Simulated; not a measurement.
**From three elastic constants to directional properties of MnGa4**

The calculation used DFT PBE, scalar-relativistic, plane waves, PAW. Cutoff 420 eV, 10×10×10 k-points (Γ-centred), Gaussian smearing of 0.20 eV. Collinear spin, site moments 0.7, 0.0, 0.0, 0.0, 0.0 μB.

The cell, relaxed at this level:
```
CELL_PARAMETERS angstrom
-2.79885 2.79885 2.79885
2.79885 -2.79885 2.79885
2.79885 2.79885 -2.79885
ATOMIC_POSITIONS crystal
Mn 0.00000 0.00000 0.00000
Ga 0.00000 0.00000 0.50000
Ga 0.00000 0.50000 0.00000
Ga 0.50000 0.00000 0.00000
Ga 0.50000 0.50000 0.50000
```

In a metal, frequencies and elastic constants depend on the k mesh and the smearing, soft modes and shear constants most.

With ions relaxed, on the cubic axes: C11 = 163.0, C12 = 54.1, C44 = 65.8 GPa. The density is 6.321 g/cm³.

Task: Is the crystal stable against strain, and how anisotropic is it?

Result: Born's conditions hold: C11 + 2C12 = 271.2, C11 − C12 = 108.8 and C44 = 65.8 GPa are all positive. B = (C11 + 2C12)/3 = 90.4 GPa. The two shear moduli are C44 and C′ = (C11 − C12)/2 = 54.4 GPa, so Zener's ratio is A = C44/C′ = 1.21: the tetragonal shear C′ is the soft one, as in many fcc and bcc metals and zincblende crystals. The Cauchy pressure C12 − C44 is -11.6 GPa; it would vanish for pair forces between atoms on inversion centres at zero pressure, and a negative value is usual with directional bonding, though many-body forces give one in some ionic oxides too.

Task: Give the sound speeds along the three symmetry directions.

Result: The Christoffel equation gives ρv² for each branch:
| direction | branch | ρv² | GPa | v (m/s) |
| --- | --- | --- | --- | --- |
| [100] | L | C11 | 163.0 | 5078 |
| [100] | T (×2) | C44 | 65.8 | 3225 |
| [110] | L | (C11 + C12 + 2C44)/2 | 174.3 | 5251 |
| [110] | T, u ∥ [001] | C44 | 65.8 | 3225 |
| [110] | T, u ∥ [1-10] | (C11 − C12)/2 | 54.4 | 2934 |
| [111] | L | (C11 + 2C12 + 4C44)/3 | 178.1 | 5308 |
| [111] | T (×2) | (C11 − C12 + C44)/3 | 58.2 | 3034 |

Task: How does Young's modulus depend on direction?

Result: Inverting gives S11 = 7.355, S12 = -1.834, S44 = 15.207 TPa⁻¹. Along a unit vector (l, m, n), 1/E = S11 − 2(S11 − S12 − S44/2)(l²m² + m²n² + n²l²), where the last bracket is 0, 1/4 and 1/3 for [100], [110] and [111]: E = 136, 152 and 159 GPa. With A > 1 the body diagonal is stiffest. For a film on (001), the biaxial modulus is C11 + C12 − 2C12²/C11 = 181 GPa and the normal strain is −2C12/C11 = -0.66 times the in-plane one.

Cost: 2 runs of about 7.2 core-minutes in all, on AMD EPYC 9R45 (Zen 5) (shared hosts).

MnGa4 is elastically stable and only moderately anisotropic, with Young's modulus rising from 136 GPa along the cube axes to 159 GPa along the body diagonals. The structure accounts for this order. Each Mn atom sits at the centre of a cube of Ga, so the short Mn–Ga contacts lie along the body diagonals, while the Ga–Ga contacts run along the cube axes. A tetragonal shear leaves the Mn–Ga lengths unchanged to first order and is resisted mainly by the Ga network and by bond bending, whereas the C44 shear stretches and compresses the Mn–Ga contacts directly.

Every atom in this structure lies on an inversion centre, so the negative Cauchy pressure points to forces beyond central pairs. In an intermetallic with little charge transfer, this suggests a covalent contribution, probably from Mn d–Ga sp hybridisation, within a metallic framework. With one Mn per primitive cell, only parallel alignment of the Mn moments is possible, so the constants don't show how antiferromagnetic order would alter the stiffness.
